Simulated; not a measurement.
Input and command of a plane-wave DFT calculation:

```yaml
crystal:
  lattice:
    - [2.8334174253, 1.6358743132, 2.3392618725]
    - [-2.8334174253, 1.6358743132, 2.3392618725]
    - [0.0, -3.2717486264, 2.3392618725]
  atoms:
    - { symbol: Sc, position: [0.0, 0.0, 0.0] }
    - { symbol: F, position: [0.4246854848, 0.4114439058, 0.6638706093] }
    - { symbol: F, position: [0.725, 0.5, 0.275] }
    - { symbol: F, position: [0.275, 0.725, 0.5] }
basis:
  ecutwfc: 420
kpoints:
  mp_grid: { grid: [6, 6, 6] }
hamiltonian:
  xc: lda
scf:
  occupations: { method: gaussian, width: 0.05 }
output:
  forces: true
  stress: true
  eigenvalues: true
```

```bash
dft run input.yaml --threads 1 --pin off --max-ram 2560MiB --backend cpu --events-out ev --progress --plain --runs-dir out
```

Processor: Arm Neoverse N1, 1 thread, on a host shared with other jobs.

Estimate time, memory and problem size.

About 29 s on 1 thread of Arm Neoverse N1, on a shared host, peak memory 0.4 GiB. It solves 20 bands at 112 k points (the mesh reduced by symmetry) with about 1273 plane waves, in 11 SCF iterations.
